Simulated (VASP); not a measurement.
**PdRh: equation of state with LDA**

Crystal: PdRh.

```xyz
2
Lattice="1.3453 0.7767 4.3684 -1.3453 0.7767 4.3684 0.0000 -1.5535 4.3684" Properties=species:S:1:pos:R:3 pbc="T T T"
Pd    0.0000    0.0000    0.0000
Rh    0.0000    0.0000    6.5527
```

The cell comes from a database or a generator and needn't be the stable form of this composition.

```json
{"Program": "VASP 6.6.1", "Task": "equation of state", "Functional": "LDA", "Potentials or basis": "VASP PAW LDA potentials, release 64 (Pd, Rh_pv)", "Cutoff": "520 eV", "k mesh": "10 × 10 × 10", "Occupations": "fermi-dirac, width 0.05 eV", "Spin": "no spin polarisation"}
```

| Item | Value |
| --- | --- |
| Equilibrium volume | 13.70 Å³/atom |
| Bulk modulus at fixed shape and positions | 269 GPa |
| Pressure derivative of the bulk modulus | 5.2 (rough: it moves with the points fitted) |

Energy against volume, from the lowest point:
| volume (Å³/atom) | energy (meV/atom) |
| --- | --- |
| 13.147 | 20.55 |
| 13.421 | 5.04 |
| 13.694 | 0.00 |
| 13.968 | 4.21 |
| 14.242 | 16.58 |

All runs of the series together: 5 min on 1 thread of Intel(R) Xeon(R) Platinum 8488C (Sapphire Rapids) (shared host).

Caveat: the cell was scaled at fixed shape and fractional positions, which overstates the stiffness of a crystal with free parameters, most of all of layers and chains.
